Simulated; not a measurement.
The system is GdSi2Rh2.

```
Gd Rh Si
1.0
    -2.02712    2.02712    5.00637
     2.02712   -2.02712    5.00637
     2.02712    2.02712   -5.00637
Gd Rh Si
1 2 2
Direct
  0.00000 0.00000 0.00000
  0.25000 0.75000 0.50000
  0.75000 0.25000 0.50000
  0.37687 0.37687 0.00000
  0.62313 0.62313 0.00000
```

The cell is a database's computed one.

| Property | Result |
| --- | --- |
| Program | unnamed code |
| Task | relaxation of cell and atoms |
| Functional | PBEsol |
| Potentials or basis | built-in PAW |
| Cutoff | 420 eV (not typed: the program's choice for these potentials) |
| k mesh | 9 × 9 × 9 |
| Occupations | fermi-dirac, width 0.05 eV |
| Spin | collinear spin, ferromagnetic start |
| Starting moments | [7.0, 0.6, 0.6, 0.0, 0.0] μB |

At the start: volume 16.46 Å³/atom.

Task: Where does the relaxation end?

Result: It ends after 5 steps and the volume is 16.13 Å³/atom (-2.0 %); space group I4/mmm (No. 139, to 0.05 Å); moment 7.12 μB per cell.

Step by step:
```tsv
step	energy change (eV)	largest force (eV/Å)	volume (Å³)
1	0.0000	0.0539	82.29
2	-0.0146	0.0456	80.15
3	-0.0173	0.0032	80.69
4	-0.0173	0.0024	80.66
5	-0.0167	0.0022	80.66
```

Final structure:
```
Gd Rh Si
1.0
    -2.01164    2.01164    4.98336
     2.01164   -2.01164    4.98336
     2.01164    2.01164   -4.98336
Gd Rh Si
1 2 2
Direct
  0.00000 0.00000 0.00000
  0.25000 0.75000 0.50000
  0.75000 0.25000 0.50000
  0.37741 0.37741 0.00000
  0.62259 0.62259 0.00000
```

Caveat: the plane-wave basis is chosen anew once the cell has moved, so the energies of steps on either side of that aren't comparable; without U or exact exchange the f levels are misplaced, which can shift volumes; the PAW data sets come from PBE, with cores solved anew for the run's functional, which leaves a small shift of forces and pressure.

The PBEsol cell relaxation behind this (5 atoms in its input) took 2 min on 2 threads of Arm Neoverse V2, with a peak memory of 0.65 GiB. Launch command: `dft run input.yaml --threads 2 --pin off --max-ram 5632MiB --backend cpu --events-out ev --progress --plain --runs-dir out`. The host was shared with other jobs. The program was a development build.
